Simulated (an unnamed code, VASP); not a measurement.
## Two plane-wave programs on AlH3

```
Al H
1.0
     5.38062    0.00000    0.00000
     0.00000    7.35553    0.00000
     0.00000    0.00000    5.77509
Al H
6 18
Cartesian
  0.0000 0.0000 2.8875
  2.6903 3.6778 0.0000
  4.2448 0.6361 0.0000
  1.1358 6.7194 0.0000
  1.5545 3.0416 2.8875
  3.8261 4.3139 2.8875
  0.0000 3.6778 2.8875
  2.6903 0.0000 0.0000
  4.2860 0.6334 1.7255
  1.0946 6.7221 1.7255
  1.5957 3.0443 1.1621
  3.7849 4.3112 1.1621
  1.0946 6.7221 4.0496
  4.2860 0.6334 4.0496
  3.7849 4.3112 4.6130
  1.5957 3.0443 4.6130
  0.5430 1.0253 0.0000
  4.8377 6.3302 0.0000
  3.2333 2.6525 2.8875
  2.1473 4.7031 2.8875
  3.6521 2.2250 0.0000
  1.7286 5.1305 0.0000
  0.9618 1.4527 2.8875
  4.4189 5.9028 2.8875
```

Alike in both runs: functional PBE; k mesh 5 × 4 × 4; occupations fermi-dirac, width 0.02 eV; no spin polarisation.

The unnamed code relaxed the structure, and its values are those at the end. VASP's run is a single point on that final structure, the one shown.

|  | VASP | unnamed code |
| --- | --- | --- |
| version | VASP 6.6.1 | unnamed code |
| potentials or method | VASP PAW PBE potentials, release 64 (Al, H) | plane-wave PAW, scalar-relativistic |
| plane-wave cutoff (eV) | 520 | 420 |
| valence electrons in the cell | 36 | 36 |

The unnamed code gave:

| Quantity | Value |
| --- | --- |
| gap on the k mesh at the Fermi level (eV) | 3.33 |
| pressure (GPa) | 1.2 |
| rms of the force components (eV/Å) | 0.007 |

Task: What did VASP give for the same quantities?

Result: gap on the k mesh at the Fermi level (eV): 3.32; pressure (GPa): 1.0; rms of the force components (eV/Å): 0.007.

The unnamed code warned: «stress_scf_threshold_loose».

Caveats: an odd mesh through Γ misses points on the zone boundary, where band edges often lie.

Time and hardware:

- unnamed code: 76 s of wall time on 1 thread (processor not recorded), started by `dft run input.yaml --threads 1 --pin off --max-ram 2560MiB --backend cpu --events-out ev --progress --plain --runs-dir out`.

Each run was timed once on a host shared with other jobs, which can slow it. The unnamed code's time covers its whole relaxation, of 5 steps. The unnamed code was a development build.
